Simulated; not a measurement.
All cells below were computed with PBEsol (plane-wave PAW, no spin polarisation, atoms fixed as given).

**Question.** Rank them by the largest positive Bader charge, smallest first.
A.
NbSi2 (420 eV, 8×8×5 mesh on the cell that ran, as a rule the primitive one, fermi-dirac 0.1 eV)
```
Si Nb
1.0
     2.35523    4.07938    0.00000
    -2.35523    4.07938    0.00000
     0.00000    0.00000    6.46852
Si Nb
6 3
Direct
  0.16667 0.16663 0.50000
  0.83337 0.33330 0.83333
  0.66670 0.16667 0.16667
  0.83333 0.83337 0.50000
  0.16663 0.66670 0.83333
  0.33330 0.83333 0.16667
  0.50000 0.50000 0.50000
  0.50000 0.00000 0.83333
  0.00000 0.50000 0.16667
```
B.
LaSe (420 eV, 10×10×10 mesh on the cell that ran, as a rule the primitive one, fermi-dirac 0.0967 eV)
Space group Fm-3m (No. 225). a = 6.085 Å, b = 6.085 Å, c = 6.085 Å, α = 90.00°, β = 90.00°, γ = 90.00°
```csv
atom,site,symmetry,x,y,z
Se,4b,m-3m,0.5000,0.0000,0.0000
La,4a,m-3m,0.0000,0.0000,0.0000
```
C.
Cu2As (420 eV, 9×9×6 mesh on the cell that ran, as a rule the primitive one, fermi-dirac 0.1 eV)
Space group P4/nmm:1 (No. 129). a = 3.794 Å, b = 3.794 Å, c = 5.952 Å, α = 90.00°, β = 90.00°, γ = 90.00°
| atom | site | symmetry | x | y | z |
| --- | --- | --- | --- | --- | --- |
| As | 2c | 4mm | 0.0000 | 0.5000 | 0.7090 |
| Cu | 2a | -4m2 | 0.0000 | 0.0000 | 0.0000 |
| Cu | 2c | 4mm | 0.0000 | 0.5000 | 0.3030 |

**Answer.** C (+0.17 e), A (+0.69 e), B (+1.44 e).

Origins: Cu2As, a database entry at a rescaled volume; NbSi2, a known structure type with other elements, at an estimated volume; LaSe, a known structure type with other elements, at an estimated volume. Caveats for one or more cells: many states at the Fermi level without spin polarisation, so a magnetic state may lie lower.

Timing: 3 timed runs behind this (inputs of 2 to 9 atoms) took 18 s to 1.7 min of wall time each, on one thread (processor not recorded). The program was a development build.
